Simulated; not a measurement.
Crystal: CdI2.

```xyz
3
Lattice="4.2440 0.0000 0.0000 -2.1220 3.6754 0.0000 0.0000 0.0000 6.8590" Properties=species:S:1:pos:R:3 pbc="T T T"
I     2.1220    1.2251    5.1497
I     0.0000    2.4503    1.7093
Cd    0.0000    0.0000    0.0000
```

Base run:

- Program: an electronic-structure code
- Functional: LDA
- Potentials or basis: all-electron LAPW, scalar-relativistic
- Cutoff: 196 eV (chosen from the basis error)
- Basis error allowed: 0.002 eV/atom
- k mesh: 7 × 7 × 4
- Occupations: fermi-dirac, width 0.05 eV
- Spin: no spin polarisation

Its results: band gap on the k mesh 2.21 eV, indirect (least direct gap 2.36 eV); pressure -1.8 GPa; largest force 0.224 eV/Å.

Q: The run is repeated on the same cell with these changes: functional from LDA to PBEsol. What comes out?

A: Band gap on the k mesh 2.34 eV, indirect (least direct gap 2.51 eV); pressure -0.4 GPa; largest force 0.095 eV/Å.

PBEsol binds less tightly than LDA, so the same cell stands under more pressure.

Caveats: spin-orbit coupling is left out, which moves the levels of the heavy elements; this functional lacks dispersion, which binds the layers, so the pressure and a relaxed spacing across them are unreliable (some runs).

Wall time of the runs with 3 atoms in the input: LDA band structure, 16 s; PBEsol band structure, 16 s. They ran on 2 threads of Arm Neoverse V1. Each time covers all that its run computed. The hosts were shared, so the times are rough. The program was a development build.
